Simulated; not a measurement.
# CsCuO: reading a single point

```
CELL_PARAMETERS angstrom
-5.10278 0.00000 0.00000
0.00000 -5.13589 2.95923
0.00000 5.13589 2.95923
ATOMIC_POSITIONS crystal
O 0.75000 0.13370 0.86790
O 0.25000 0.86790 0.13370
Cs 0.75000 0.67250 0.32750
Cs 0.25000 0.32750 0.67250
Cu 0.00000 0.00620 0.00620
Cu 0.50000 0.00620 0.00620
```

Single point with r2SCAN, with U_eff = 4.78 eV on Cu d (all-electron-ortho-atomic projectors), collinear spin. Cutoff 500 eV, PAW datasets, 4×4×4 Γ-centred k mesh, fermi-dirac filling (width 0.1 eV).

The state carries no moments; the state need not be the lowest.

**Question.** Give the Bader charges.

**Answer.** Bader charges in e: Cs +0.81, Cu +0.39, O -1.20. In the mean Cs gives up most and O takes most.

**Question.** Is there a gap, and of what kind?

**Answer.** The gap is 1.92 eV, indirect or between spins (the least direct gap found is 1.93 eV).

**Question.** What do density and ELF say about some of the short contacts?

**Answer.** O–Cu at 1.87 Å: least valence density 0.79 e/Å³ and ELF 0.24 there. Cs–O at 2.98 Å: least valence density 0.13 e/Å³ and ELF 0.06 there, a closed-shell (ionic or weak) contact. These are pseudo-fields; inside the PAW spheres they differ from the all-electron ones.

**Question.** Where is the largest force?

**Answer.** The largest is on O1 (and as large on other atoms): 0.61 eV/Å, components (0.00, 0.61, 0.07). It makes 43° with the line to a nearest neighbour, Cu5 at 1.87 Å, pointing towards it.

**Question.** What does the stress say?

**Answer.** The pressure is -1.2 GPa (compression positive), so with the atoms held at these fractions the cell would first shrink. The principal stresses -2.7, -1.9, 0.9 GPa differ, so its shape would change too.

Origin: a database entry at a rescaled volume. Caveats: the input typed no starting moments.

The run behind this (6 atoms in its input) took 2.7 min (wall time) on one thread of Intel Xeon Platinum 8259CL (Skylake/Cascade Lake). The command was `dft run input.yaml --threads 1 --pin off --max-ram 2560MiB --backend cpu --events-out ev --progress --plain --runs-dir out`. The host was shared, so the time is rough. The program was a development build.
